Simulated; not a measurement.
**ZrSi: Ru on a Zr site**

Aim: make a Ru on a Zr site in a supercell of 16 atoms of ZrSi, relax it, and find its formation energy, moment and surroundings.

Method: DFT PBE, scalar-relativistic, plane waves, PAW.

1 further run of the same task is left out (set aside as unsound or not needed).

### 1 Starting point

Symmetry: Cmcm, No. 63, orthorhombic system. Conventional cell: a = 3.772 Å, b = 9.961 Å, c = 3.770 Å, α = 90.00°, β = 90.00°, γ = 90.00°. Around Zr (site symmetry m2m) lie 7 Si at 2.75 to 2.92 Å. Si (site symmetry m2m) is surrounded by 2 Si at 2.45 Å and 7 Zr at 2.75 to 2.92 Å.

As a file:

```cif
data_structure
_symmetry_space_group_name_H-M 'Cmcm'
_symmetry_Int_Tables_number 63
_cell_length_a 3.7715
_cell_length_b 9.9615
_cell_length_c 3.7701
_cell_angle_alpha 90.000
_cell_angle_beta 90.000
_cell_angle_gamma 90.000
_cell_volume 141.64
loop_
_atom_site_label
_atom_site_type_symbol
_atom_site_symmetry_multiplicity
_atom_site_Wyckoff_symbol
_atom_site_fract_x
_atom_site_fract_y
_atom_site_fract_z
_atom_site_occupancy
Zr1 Zr 4 c 0.50000 0.14513 0.25000 1
Si1 Si 4 c 0.50000 0.42141 0.25000 1
```

This cell was relaxed beforehand with the same method: volume 17.71 Å³/atom, gap on the mesh none (metal).

### 2 The perfect supercell

Input file input.yaml:

```yaml
crystal:
  lattice:
    - [1.8857684271, -4.9807332359, -3.7700945979]
    - [1.8857684271, -4.9807332359, 3.7700945979]
    - [-5.6573052814, -4.9807332359, 0.0]
  atoms:
    - { symbol: Zr, position: [0.8911499046, 0.6411499046, 0.1774332698] }
    - { symbol: Zr, position: [0.6411499046, 0.3911499046, 0.6774332698] }
    - { symbol: Zr, position: [0.3911499046, 0.1411499046, 0.1774332698] }
    - { symbol: Zr, position: [0.1411499046, 0.8911499046, 0.6774332698] }
    - { symbol: Zr, position: [0.3588500954, 0.6088500954, 0.3225667302] }
    - { symbol: Zr, position: [0.1088500954, 0.3588500954, 0.8225667302] }
    - { symbol: Zr, position: [0.8588500954, 0.1088500954, 0.3225667302] }
    - { symbol: Zr, position: [0.6088500954, 0.8588500954, 0.8225667302] }
    - { symbol: Si, position: [0.6839453388, 0.4339453388, 0.0392968925] }
    - { symbol: Si, position: [0.4339453388, 0.1839453388, 0.5392968925] }
    - { symbol: Si, position: [0.1839453388, 0.9339453388, 0.0392968925] }
    - { symbol: Si, position: [0.9339453388, 0.6839453388, 0.5392968925] }
    - { symbol: Si, position: [0.5660546612, 0.8160546612, 0.4607031075] }
    - { symbol: Si, position: [0.3160546612, 0.5660546612, 0.9607031075] }
    - { symbol: Si, position: [0.0660546612, 0.3160546612, 0.4607031075] }
    - { symbol: Si, position: [0.8160546612, 0.0660546612, 0.9607031075] }
basis:
  ecutwfc: 420
  xc_grid: 2
kpoints:
  mp_grid: { grid: [1, 1, 1], shift: [0.0, 0.0, 0.0] }
hamiltonian:
  xc: pbe
scf:
  occupations: { method: gaussian, width: 0.1 }
output:
  forces: true
  stress: true
  eigenvalues: true
```

Command:

```
> dft run input.yaml --threads 4 --pin off --max-ram 10240MiB --backend cpu --events-out ev --progress --plain --runs-dir out
```

The log of the run, cut to the lines that bear on the results:

```text
Warning: RAYON_NUM_THREADS=4 ignored (pool sized by the plan → 4); use --threads N
[...]
Pseudopotentials: kind: paw
Pseudopotential: Zr, paw, valence charge 12, recommended cutoff 420 eV (normal), Zr.paw
Pseudopotential: Si, paw, valence charge 4, recommended cutoff 420 eV (normal), Si.paw
Functional definition: PBE
[...]
Crystal: 16 atoms, lattice volume = 283.285 Å³
Basis set: ecut = 420 eV, 5523 PW (Γ), exchange–correlation on 90×90×108 points (8 copies of the dense FFT grid, shifted against one another)
Bands: 80, of which v1, the nominal top of the filled ones, is band 64 counted from 1 (63 counted from 0)
Symmetry: 16 space group operations
Space group: Cmcm (ITA 63), of the structure as read, at distance tolerance 6.6e-5 Å
k-points: 1
[...]
SCF iter   1: F=—  HF=-38570.024492 eV  |F-HF|=—  |Δ(HF+E_count)|=         —  Δρ=1.39e-2  dr2=5.06e-1  ethr=1.77e-3  ⟨swp⟩=6.0  Hψ=337  notcnv=0
[...]
SCF iter   6: F=-38569.900322 eV  HF=-38569.900322 eV  |F-HF|=4.32e-9  |Δ(HF+E_count)|=   4.03e-8  Δρ=6.25e-6  dr2=8.28e-8  ethr=7.81e-11  ⟨swp⟩=9.0  Hψ=378  notcnv=0
[...]
SCF converged after 6 iterations
Free energy (F): -38569.900322 eV
[...]
E sigma→0 (E₀):  -38569.834155 eV
Entropy (-TS):   -0.132335 eV (-8.271 meV/atom)
Fermi energy:    13.975208 eV
[...]
--- Forces (eV/Å), atoms counted from 1 ---
  atom   1  Zr    -1.07368905     0.05375925    -0.00000000
  atom   2  Zr    -1.07368905     0.05375925    -0.00000000
  atom   3  Zr    -1.07368905     0.05375925     0.00000000
  atom   4  Zr    -1.07368905     0.05375925    -0.00000000
  atom   5  Zr     1.07368905    -0.05375925     0.00000000
  atom   6  Zr     1.07368905    -0.05375925     0.00000000
  atom   7  Zr     1.07368905    -0.05375925     0.00000000
  atom   8  Zr     1.07368905    -0.05375925    -0.00000000
[...]
--- Stress (GPa, compression-positive) ---
        0.196301      -2.031537      -0.000000
       -2.031536      -0.529486       0.000000
       -0.000000       0.000000       7.511602
  P = ⅓ Tr σ = 2.3928 GPa (23.928 kbar)
--- Band table (eV) ---
[...]
```

Wall time 2.3 s (4 threads of Intel Xeon at 2.50GHz (Skylake/Cascade Lake), shared host); peak memory 0.44 GiB.

The supercell's rows, in vectors of the relaxed cell: 1 0 -1; 1 0 1; -1 -2 0.

### 3 The defect cell

The atom at (0.891, 0.641, 0.177) of the supercell is replaced. The other atoms start on their ideal sites. Its neighbours are 5 Si at 2.75 Å, 2 Si at 2.92 Å.

### 4 Relaxation at the host's cell

input.yaml: that of step 2 with these lines changed.

```diff
@@ -6,3 +6,3 @@
   atoms:
-    - { symbol: Zr, position: [0.8911499046, 0.6411499046, 0.1774332698] }
+    - { symbol: Ru, position: [0.8911499046, 0.6411499046, 0.1774332698] }
     - { symbol: Zr, position: [0.6411499046, 0.3911499046, 0.6774332698] }
@@ -33,3 +33,7 @@
   forces: true
-  stress: true
+  stress: false
   eigenvalues: true
+relax:
+  adjacent_minimum: "off"
+  f_tol: 0.025
+  max_steps: 45
```

Command:

```
> dft run input.yaml --threads 4 --pin off --max-ram 10240MiB --backend cpu --events-out ev --progress --plain --runs-dir out
```

The log of the run, cut to the lines that bear on the results:

```text
Warning: RAYON_NUM_THREADS=4 ignored (pool sized by the plan → 4); use --threads N
[...]
[... 1 set-up line as earlier in the session ...]
Pseudopotential: Ru, paw, valence charge 16, recommended cutoff 420 eV (normal), Ru.paw
[... 3 set-up lines as earlier in the session ...]
[...]
Crystal: 16 atoms, lattice volume = 283.285 Å³
Basis set: ecut = 420 eV, 5523 PW (Γ), exchange–correlation on 90×90×108 points (8 copies of the dense FFT grid, shifted against one another)
Bands: 82, of which v1, the nominal top of the filled ones, is band 66 counted from 1 (65 counted from 0)
Symmetry: 2 space group operations
Space group: Cm (ITA 8), of the structure as read, at distance tolerance 6.6e-5 Å
k-points: 1
[...]
relax step   5: F+E_penalty+E_count = -40264.67301999 eV  Δ(F+E_penalty+E_count) = -5.879e-2 eV  max|allowed force component| = 2.703e-1 eV/Å  Δτ_max = 0.0609 Å  (6 SCF iters, dr2 threshold 3.54e-5 eV, accepted)
[...]
relax step   7: F+E_penalty+E_count = -40264.70809137 eV  Δ(F+E_penalty+E_count) = -1.220e-2 eV  max|allowed force component| = 1.044e-1 eV/Å  Δτ_max = 0.0659 Å  (6 SCF iters, dr2 threshold 1.24e-6 eV, accepted)
[...]
relax step   9: F+E_penalty+E_count = -40264.72646007 eV  Δ(F+E_penalty+E_count) = -8.130e-3 eV  max|allowed force component| = 1.816e-1 eV/Å  Δτ_max = 0.0977 Å  (6 SCF iters, dr2 threshold 2.54e-5 eV, accepted)
relax step  10: F+E_penalty+E_count = -40264.70792813 eV  Δ(F+E_penalty+E_count) = +1.853e-2 eV  max|allowed force component| = 3.219e-1 eV/Å  Δτ_max = 0.0602 Å  (6 SCF iters, dr2 threshold 3.30e-5 eV, rejected (line search))
relax step  11: F+E_penalty+E_count = -40264.73765149 eV  Δ(F+E_penalty+E_count) = -1.119e-2 eV  max|allowed force component| = 1.766e-1 eV/Å  Δτ_max = 0.0294 Å  (6 SCF iters, accepted)
```

### 5 More of the same log: Ru on a Zr site (c), charge +0, atoms relaxed at the host's cell

The log, continued:

```text
relax step  12: F+E_penalty+E_count = -40264.74023143 eV  Δ(F+E_penalty+E_count) = -2.580e-3 eV  max|allowed force component| = 1.661e-1 eV/Å  Δτ_max = 0.0536 Å  (6 SCF iters, dr2 threshold 2.95e-5 eV, accepted)
relax step  13: F+E_penalty+E_count = -40264.74699862 eV  Δ(F+E_penalty+E_count) = -6.767e-3 eV  max|allowed force component| = 4.946e-2 eV/Å  Δτ_max = 0.0292 Å  (6 SCF iters, dr2 threshold 2.44e-5 eV, accepted)
relax step  14: F+E_penalty+E_count = -40264.74751795 eV  Δ(F+E_penalty+E_count) = -5.193e-4 eV  max|allowed force component| = 4.927e-2 eV/Å  Δτ_max = 0.0401 Å  (6 SCF iters, accepted)
relax step  15: F+E_penalty+E_count = -40264.74779319 eV  Δ(F+E_penalty+E_count) = -2.752e-4 eV  max|allowed force component| = 6.988e-2 eV/Å  Δτ_max = 0.0203 Å  (6 SCF iters, accepted)
relax step  16: F+E_penalty+E_count = -40264.74810818 eV  Δ(F+E_penalty+E_count) = -3.150e-4 eV  max|allowed force component| = 2.432e-2 eV/Å  Δτ_max = 0.0089 Å  (6 SCF iters, dr2 threshold 4.85e-6 eV, accepted)
iter 1 solved again at ethr=1.63e-12 eV; its pass at ethr=3.10e-3 eV (dr2=2.15e-9 eV) is discarded
SCF iter   1: F=—  HF=-40264.748087 eV  |F-HF|=—  |Δ(HF+E_count)|=         —  Δρ=1.09e-6  dr2=2.78e-9  ethr=1.63e-12  ⟨swp⟩=2.0  Hψ=232  notcnv=0
preconditioner: auto → Resta (q_TF=auto, 2.402 Å⁻¹)  ε∞=11.6  [insulator: Δε(μ)=0.568 eV  Ē_g=5.599 eV  σ=0.100 eV  W_gap=1.00  n_scr=60 (ndim 8)  ℏωp=18.2 eV  f_vac=0.000  D(μ)=0.01/eV (n_scr^D=0)  ε∞_Penn≈11.6]
iter 2 did not close the SCF: its close was put off for the readings that it lacked (scf_convergence_deferred on its scf_iter line)
SCF iter   2: F=-40264.748108 eV  HF=-40264.748108 eV  |F-HF|=2.55e-10  |Δ(HF+E_count)|=   2.16e-5  Δρ=5.01e-7  dr2=6.54e-10  ethr=1.63e-12  ⟨swp⟩=3.0  Hψ=174  notcnv=0
iter 3 did not close the SCF: its close was put off for the readings that it lacked (scf_convergence_deferred on its scf_iter line)
SCF iter   3: F=-40264.748108 eV  HF=-40264.748108 eV  |F-HF|=8.73e-11  |Δ(HF+E_count)|=  7.28e-12  Δρ=3.40e-7  dr2=2.87e-10  ethr=1.00e-12  ⟨swp⟩=1.0  Hψ=74  notcnv=0
iter 4 did not close the SCF: its close was put off for the readings that it lacked (scf_convergence_deferred on its scf_iter line)
SCF iter   4: F=-40264.748108 eV  HF=-40264.748108 eV  |F-HF|=1.46e-11  |Δ(HF+E_count)|=    0.00e0  Δρ=3.85e-8  dr2=5.01e-12  ethr=1.00e-12  ⟨swp⟩=1.0  Hψ=74  notcnv=0
iter 5 did not close the SCF: its close was put off for the readings that it lacked (scf_convergence_deferred on its scf_iter line)
SCF iter   5: F=-40264.748108 eV  HF=-40264.748108 eV  |F-HF|=1.46e-11  |Δ(HF+E_count)|=  7.28e-12  Δρ=3.48e-8  dr2=2.76e-12  ethr=1.00e-12  ⟨swp⟩=1.0  Hψ=74  notcnv=0
SCF iter   6: F=-40264.748108 eV  HF=-40264.748108 eV  |F-HF|=7.28e-12  |Δ(HF+E_count)|=  1.46e-11  Δρ=2.23e-8  dr2=1.32e-12  ethr=1.00e-12  ⟨swp⟩=1.0  Hψ=160  notcnv=0
SCF 17 converged in 6 iterations: F = -40264.748108 eV  dr2 = 1.32e-12
relax step  17: F+E_penalty+E_count = -40264.74810818 eV  Δ(F+E_penalty+E_count) = -2.110e-10 eV  max|allowed force component| = 2.432e-2 eV/Å  Δτ_max = 0.0000 Å  (6 SCF iters, accepted)
SCF converged after 6 iterations
Free energy (F): -40264.748108 eV
Harris-Foulkes:  -40264.748108 eV  (|F-HF|=7.28e-12)
Internal energy: -40264.748073 eV  (E = F + TS)
E sigma→0 (E₀):  -40264.748090 eV
Entropy (-TS):   -0.000036 eV (-0.002 meV/atom)
Fermi energy:    13.325533 eV
--- Per-component energies (eV) ---
  E_band       = -713.829794
  E_kinetic    = 3190.891482
  E_local      = -7011.667409  (includes V_loc(G=0)·N_el)
  E_nonlocal   = 1106.744994
  E_hartree    = 2387.193705
  E_xc         = -1778.625173
  E_vxc        = -1969.810572  (∫ρ·V_xc dr)
  E_paw        = -28241.357202  (= ΣΔE_a)
  E_vpaw       = -804.375752  (= ΣTr[D̂ρ^β])
  E_aug_tail   = 0.000044  (compensation charges beyond the density's cutoff)
  E_ewald      = -9917.928515
  E_smearing   = -0.000036  (= −TS)
  E_closure    = -0.000000  (closes the sum)
  Σ components = -40264.748108   (vs F -40264.748108, Δ=0.00e0)
--- Forces (eV/Å), atoms counted from 1 ---
  atom   1  Ru    -0.00465181     0.00514622     0.00000000
  atom   2  Zr    -0.01336224    -0.00358596     0.00000000
  atom   3  Zr    -0.00064395    -0.02432224     0.00000000
  atom   4  Zr     0.00763066    -0.01017041     0.00000000
  atom   5  Zr    -0.00290638     0.00865031     0.00027518
  atom   6  Zr     0.00887767     0.00544241    -0.00420031
  atom   7  Zr    -0.00290638     0.00865031    -0.00027518
  atom   8  Zr     0.00887767     0.00544241     0.00420031
  atom   9  Si     0.00152112     0.00146932     0.00000000
  atom  10  Si    -0.00758007     0.00118165     0.00000000
  atom  11  Si    -0.00677369    -0.00913602     0.00000000
  atom  12  Si    -0.00812395     0.00773207     0.00000000
  atom  13  Si     0.00767434    -0.00354124     0.00157349
  atom  14  Si     0.00234622     0.00529107     0.00541279
  atom  15  Si     0.00767434    -0.00354124    -0.00157349
  atom  16  Si     0.00234622     0.00529107    -0.00541279
  max |Σ_I F_I| component: 2.54e-7 eV/Å
--- Band table (eV) ---
  k-point 0: bands = ["-58.5844", "-35.6293", "-35.6154", "-35.5585", "-35.5283", "-35.5204", "-35.3103", "-35.2100", "-28.7944", "-28.6267", "-28.4553", "-13.9072", "-13.9000", "-13.8157", "-13.7818", "-13.7538", "-13.7410", "-13.6849", "-13.6842", "-13.6705", "-13.6299", "-13.5898", "-13.5841", "-13.5627", "-13.5297", "-13.4502", "-13.3862", "-13.3523", "-13.3073", "-13.2813", "-13.2436", "-13.1709", "1.9782", "3.1698", "4.7099", "4.8089", "4.9321", "4.9326", "6.6413", "7.4635", "8.5292", "8.7701", "8.8644", "9.0482", "9.0894", "9.4772", "9.6789", "10.0749", "10.2984", "10.4822", "10.5362", "10.6109", "10.6452", "10.9220", "10.9478", "11.0344", "11.5364", "11.5447", "12.0826", "12.1402", "12.2592", "12.2623", "12.6960", "12.8285", "12.9081", "13.0416", "13.6095", "14.1309", "14.2549", "14.3323", "14.4252", "14.5435", "14.5932", "14.6125", "15.0685", "15.3409", "15.5487", "15.7428", "15.8785", "16.0659", "16.1647", "16.3005"]
--- Relaxed structure (17 steps of the walk, 16 accepted, 0 SCFs on fresh bases) ---
  F+E_penalty+E_count = -40264.74810818 eV   max|allowed force component| = 2.432e-2 eV/Å
  atoms:
    - { symbol: Ru, position: [0.9144223250109892, 0.6644223250109892, 0.09906734246311172] }
    - { symbol: Zr, position: [0.6234345350223023, 0.3734345350223024, 0.7159711744910237] }
    - { symbol: Zr, position: [0.37228762268665994, 0.12228762268666, 0.20543242278666665] }
    - { symbol: Zr, position: [0.13706776886332717, 0.8870677688633269, 0.6985787423304948] }
    - { symbol: Zr, position: [0.3649601879526839, 0.6212482462798149, 0.30938648432056276] }
    - { symbol: Zr, position: [0.10083325364951473, 0.3609149648742667, 0.8159588128649748] }
    - { symbol: Zr, position: [0.8712482462798149, 0.11496018795268392, 0.3093864843205627] }
    - { symbol: Zr, position: [0.6109149648742662, 0.850833253649514, 0.8159588128649744] }
    - { symbol: Si, position: [0.6869542011741393, 0.43695420117413936, 0.040759696858882255] }
    - { symbol: Si, position: [0.4230233163910747, 0.1730233163910748, 0.5404173704448628] }
    - { symbol: Si, position: [0.17144889254760287, 0.9214488925476026, 0.03219623488265874] }
    - { symbol: Si, position: [0.9407956691909684, 0.6907956691909684, 0.532443807600955] }
    - { symbol: Si, position: [0.5884968376544969, 0.825313223046381, 0.4573762676359461] }
    - { symbol: Si, position: [0.3150892934907184, 0.5537096621650573, 0.984845039249188] }
    - { symbol: Si, position: [0.07531322304638133, 0.338496837654497, 0.4573762676359462] }
    - { symbol: Si, position: [0.8037096621650572, 0.06508929349071846, 0.984845039249188] }
```

It took 39 s on 4 threads of Intel Xeon at 2.50GHz (Skylake/Cascade Lake), shared host; peak memory 0.49 GiB.

The steps of the relaxation:

```
step  energy from step 1 (eV/cell)  largest force component (eV/Å)
   1                        0.0000                          1.8001
   2                       -1.4557                          0.9128
   3                       -1.8339                          1.1385
   4                       -2.0917                          0.4627
   5                       -2.1505                          0.2703
   6                       -2.1734                          0.0976
   7                       -2.1856                          0.1044
   8                       -2.1958                          0.1595
   9                       -2.2040                          0.1816
 10x                       -2.1854                          0.3219
  11                       -2.2152                          0.1766
  12                       -2.2177                          0.1661
  13                       -2.2245                          0.0495
  14                       -2.2250                          0.0493
  15                       -2.2253                          0.0699
  16                       -2.2256                          0.0243
  17                       -2.2256                          0.0243
```

Step 1 is the start. Step 17 solves the same geometry again. 1 step was tried and not accepted (marked x).

Largest move: Ru1, 0.55 Å.

### 6 Putting the energies together

| charge | E(defect cell) - E(host) (eV) | formation energy (eV) | moment over the host's (μB) | largest move (Å) | neighbours |
| --- | --- | --- | --- | --- | --- |
| 0 | -1694.914 | -0.06 | 0.00 | 0.55 | 2 Si at 2.43 Å, 1 Si at 2.60 Å, 1 Si at 2.61 Å, 2 Zr at 3.05 Å, 1 Zr at 3.11 Å, 2 Si at 3.12 Å |

Atoms are taken from and returned to the elements' standard states: Zr -4183.835 eV, Ru -5878.690 eV an atom at this level.

### 7 What came out

| quantity | value |
| --- | --- |
| formation energy, neutral (Γ alone, not converged) | -0.06 eV |
| nearest atoms after relaxation, one image of each, neutral | 2 Si at 2.43 Å, 1 Si at 2.60 Å, 1 Si at 2.61 Å, 2 Zr at 3.05 Å, 1 Zr at 3.11 Å, 2 Si at 3.12 Å |

The zone centre alone is far too coarse a mesh for this cell, so these numbers show that error and are not the defect's properties. Spin polarisation was off in the neutral run, so a moment could not show there. With 16 host sites the defect feels its images, so energies are good to tenths of an eV at best. A distortion of lower symmetry was not tried.
